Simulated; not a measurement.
ZrGa3:

```
CELL_PARAMETERS angstrom
-1.98550 1.98550 4.36450
1.98550 -1.98550 4.36450
1.98550 1.98550 -4.36450
ATOMIC_POSITIONS crystal
Zr 0.00000 0.00000 0.00000
Ga 0.25000 0.75000 0.50000
Ga 0.75000 0.25000 0.50000
Ga 0.50000 0.50000 0.00000
```

* Program: an electronic-structure code
* Task: relaxation of cell and atoms
* Functional: LDA
* Potentials or basis: built-in PAW
* Cutoff: 420 eV (not typed: the program's choice for these potentials)
* k mesh: 9 × 9 × 9
* Occupations: fermi-dirac, width 0.05 eV
* Spin: no spin polarisation

At the start: volume 17.21 Å³/atom.

Q: How do energy, volume and symmetry change on relaxing?

A: It ends after 6 steps and the volume is 16.37 Å³/atom (-4.8 %); space group I4/mmm (No. 139, to 0.05 Å).

The path:
```tsv
step	energy change (eV)	largest force (eV/Å)	volume (Å³)
1	0.0000	0.0000	68.82
2	-0.1285	0.0000	63.64
3	-0.1488	0.0000	66.14
4	-0.1512	0.0000	65.50
5	-0.1513	0.0000	65.50
6	-0.1508	0.0000	65.50
```

Final structure:
```
Zr Ga
1.0
    -1.91221    1.91221    4.47828
     1.91221   -1.91221    4.47828
     1.91221    1.91221   -4.47828
Zr Ga
1 3
Direct
  0.00000 0.00000 0.00000
  0.25000 0.75000 0.50000
  0.75000 0.25000 0.50000
  0.50000 0.50000 0.00000
```

Caveat: the plane-wave basis is chosen anew once the cell has moved, so the energies of steps on either side of that aren't comparable; the PAW data sets come from PBE, with cores solved anew for the run's functional, which leaves a small shift of forces and pressure.

Cost: the LDA cell relaxation behind this (4 atoms in its input) needed 32 s of wall time on 2 threads of Arm Neoverse V2, with a peak memory of 0.44 GiB. Command: `dft run input.yaml --threads 2 --pin off --max-ram 5632MiB --backend cpu --events-out ev --progress --plain --runs-dir out`. The host was shared with other jobs. The program was a development build.
